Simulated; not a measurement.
## FeCo3: computed properties

Method: DFT PBE, scalar-relativistic, plane waves, PAW.

Plane waves to 420 eV, a k mesh through Γ of 12×12×12 on the computed 4-atom cell and Gaussian smearing (0.10 eV); collinear spin from starting moments 2.89 1.86 1.86 1.86 μB.

The structure is relaxed at this level of theory with its symmetry kept. Whether it is the stable form of this composition wasn't checked.

Space group Pm-3m (No. 221). a = 3.545 Å, b = 3.545 Å, c = 3.545 Å, α = 90.00°, β = 90.00°, γ = 90.00°
| atom | site | symmetry | x | y | z |
| --- | --- | --- | --- | --- | --- |
| Fe | 1a | m-3m | 0.0000 | 0.0000 | 0.0000 |
| Co | 3c | 4/mm.m | 0.5000 | 0.5000 | 0.0000 |

| Quantity | Value |
| --- | --- |
| Space group | Pm-3m (No. 221) |
| Volume per atom | 11.14 Å³ |
| Formation energy from the elements' standard states (uncorrected) | +0.012 eV/atom |
| Kohn–Sham band gap | none (metal) |
| Density of states at the Fermi level | 3.74 states/eV per cell |
| Löwdin character within 0.5 eV of the Fermi level | Co 3d 76 %, Fe 3d 15 % |
| Bulk modulus | 198 GPa |
| Its pressure derivative | 4.3 |
| Bader charges (e) | Fe (1 in the cell) 0.23, Co (3 in the cell) -0.08 |
| Total moment | 7.46 μB per cell |
| Site moments (μB; atoms counted from 1 over the whole cell) | Fe (atom 1) 2.63, Co (atom 2) 1.69, Co (atom 3) 1.69, Co (atom 4) 1.69 |

Only this magnetic start was tried.

Cost: 11 of the runs behind this took 18 to 63 s of wall time each (median 36 s), on one thread of Intel Xeon Platinum 8259CL (Skylake/Cascade Lake) or Intel Xeon Platinum 8488C (Sapphire Rapids), where recorded. For example: PBE single point (7 runs), 34 to 40 s each; PBE cell relaxation, 63 s. This isn't a like-for-like benchmark. Some hosts were shared, and the program was a development build.
